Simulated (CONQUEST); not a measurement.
Zr2Au under changes of volume

One of the cells (20.520 Å³/atom); the others are scaled copies at fixed shape and fractional positions:

```
Au Zr
1.0
     3.27200    0.00000    0.00000
     0.00000    3.27200    0.00000
     0.00000    0.00000   11.50000
Au Zr
2 4
Direct
  0.00000 0.00000 0.00000
  0.50000 0.50000 0.50000
  0.00000 0.00000 0.66000
  0.50000 0.50000 0.16000
  0.00000 0.00000 0.34000
  0.50000 0.50000 0.84000
```

| Item | Value |
| --- | --- |
| Program | CONQUEST 1.3 |
| Functional | PBE |
| Potentials or basis | PseudoDojo NC PBE, DZP, grid of 32 × 32 × 108 points |
| k mesh | 8 × 8 × 3 |
| Occupations | fermi-dirac, width 0.05 eV |
| Spin | no spin polarisation |

```csv
volume (Å³/atom),energy over the lowest point (meV/atom),pressure (GPa),largest force (eV/Å)
19.289,104.97,16.6,0.054
19.699,67.52,12.7,0.025
20.109,38.87,9.7,0.008
20.520,?,?,?
20.930,5.68,3.4,0.000
21.341,0.00,1.2,0.009
21.751,0.21,-1.3,0.006
```

What does the run at 20.520 Å³/atom give?

Energy over the lowest point 17.96 meV/atom; pressure 6.5 GPa; largest force 0.008 eV/Å.

Worked out: A Birch-Murnaghan fit of order 3 (a polynomial in V^(-2/3)) to the other rows has its minimum at 21.52 Å³/atom with B0 = V·E''(V) = 124 GPa and B' = 3.7 at fixed shape and positions, which overstates the stiffness. It gives 18.55 meV/atom at 20.520 Å³/atom, against the run's 17.96, and -dE/dV = 6.4 GPa, against 6.5.

Energies are extrapolated to zero smearing.

Caveats: the basis of atomic orbitals isn't converged, which shifts pressures, moduli and gaps.

Run times: 7 timed runs behind this (PBE equation of state) needed 2.1 to 2.4 min of wall time each (median 2.2 min), on one thread of AMD EPYC 9B14 (Zen 4). Launch command: `OMP_NUM_THREADS=1 Conquest`. The hosts were shared with other jobs, which can slow a run.
